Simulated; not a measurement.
Here is a calculation.

Contents of input.yaml:

```yaml
crystal:
  lattice:
    - [4.982, 0.0, 0.0]
    - [0.0, 4.982, 0.0]
    - [0.0, 0.0, 6.963]
  atoms:
    - { symbol: Si, position: [0.79897, 0.20103, 0.75] }
    - { symbol: Si, position: [0.70103, 0.70103, 0.5] }
    - { symbol: Si, position: [0.20103, 0.79897, 0.25] }
    - { symbol: Si, position: [0.29897, 0.29897, 0.0] }
    - { symbol: O, position: [0.10347, 0.23989, 0.82187] }
    - { symbol: O, position: [0.26011, 0.60347, 0.07187] }
    - { symbol: O, position: [0.89653, 0.76011, 0.32187] }
    - { symbol: O, position: [0.73989, 0.39653, 0.57187] }
    - { symbol: O, position: [0.60347, 0.26011, 0.92813] }
    - { symbol: O, position: [0.76011, 0.89653, 0.67813] }
    - { symbol: O, position: [0.39653, 0.73989, 0.42813] }
    - { symbol: O, position: [0.23989, 0.10347, 0.17813] }
hamiltonian:
  xc: revpbe
  pseudopotentials: { kind: paw }
kpoints:
  mp_grid: { grid: [6, 6, 4] }
  band_path:
    path:
      - [[0.0, 0.0, 0.0], [0.0, 0.5, 0.0], [0.5, 0.5, 0.0], [0.0, 0.0, 0.0], [0.0, 0.0, 0.5], [0.0, 0.5, 0.5], [0.5, 0.5, 0.5], [0.0, 0.0, 0.5]]
      - [[0.0, 0.5, 0.0], [0.0, 0.5, 0.5]]
      - [[0.5, 0.5, 0.0], [0.5, 0.5, 0.5]]
    npoints: 10
scf:
  occupations: { method: fermi_dirac, width: 0.05 }
  n_extra_bands: 30
output:
  forces: true
  stress: true
  eigenvalues: true
  fatbands: false
```

Potentials or basis: built-in PAW.

The run is started by

```bash
$ dft run input.yaml --threads 4 --pin off --max-ram 11264MiB --backend cpu --events-out ev --progress --plain --runs-dir out
```

Task: Predict the largest force.

Result: 0.508 eV/Å.

Task: Estimate the pressure.

Result: 8.5 GPa.

Task: What does it give for the band gap on the k mesh?

Result: 5.99 eV, direct.

Stress tensor (GPa, compression positive):
```
8.28 0.00 0.00
0.00 8.28 0.00
0.00 0.00 8.92
```

Caveat: the pressure holds a Pulay correction of +0.5 GPa for the finite cutoff; the cell was measured hot, at 340 K; the PAW data sets come from PBE, with cores solved anew for the run's functional, which leaves a small shift of forces and pressure. revPBE gaps usually lie below the measured ones, often by a third to a half.

Run time: the revPBE band structure behind this (12 atoms in its input) took 27 s of wall time on 4 threads of Arm Neoverse V2, with a peak memory of 0.82 GiB. The host was shared, so the time is rough. The program was a development build.
